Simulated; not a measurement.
LaTe, DFT, r2SCAN, all-electron LAPW, scalar-relativistic, run on 1 thread of Arm Neoverse V1 on a shared host.

Structure from Materials Project entry mp-1560 (possibly hypothetical), not relaxed further. The listed cell was then made from it by scaling, straining or moving an atom.

Command: `dft run input.yaml --threads 1 --pin off --max-ram 2048MiB --backend cpu --events-out ev --progress --plain --runs-dir out`

```yaml
crystal:
  lattice:
    - [0.0, 3.3108160607, 3.3108160607]
    - [3.3108160607, 0.0, 3.3108160607]
    - [3.3108160607, 3.3108160607, 0.0]
  atoms:
    - { symbol: La, position: [0.0, 0.0, 0.0] }
    - { symbol: Te, position: [0.5, 0.5, 0.5] }
kpoints:
  mp_grid: { grid: [9, 9, 9] }
scf:
  occupations: { method: fermi_dirac, width: 0.05 }
hamiltonian:
  xc: r2scan
  pseudopotentials: { kind: all_electron, lapw: { basis_error: 0.001 } }
output:
  forces: true
  stress: true
  eigenvalues: true
```

(1) How large is the problem that the program sets up?

(2) Estimate the wall time and the peak memory.

(3) And the same cell and mesh by PAW with the default files, asked for forces, stress, eigenvalues, efg, on the same hardware?

(4) And the same cell and mesh by crystal-made all-electron datasets, asked for forces, stress, eigenvalues, efg, on the same hardware?

## Answers

(1) 35 irreducible k-points, 331 plane waves at Γ, 32 bands.

(2) 16 s of wall time for 11 SCF iterations, with a peak of 0.39 GiB. Times on shared machines scatter by tens of per cent.

(3) 12 s, peak memory 0.61 GiB.

(4) 20 s, peak memory 0.68 GiB.
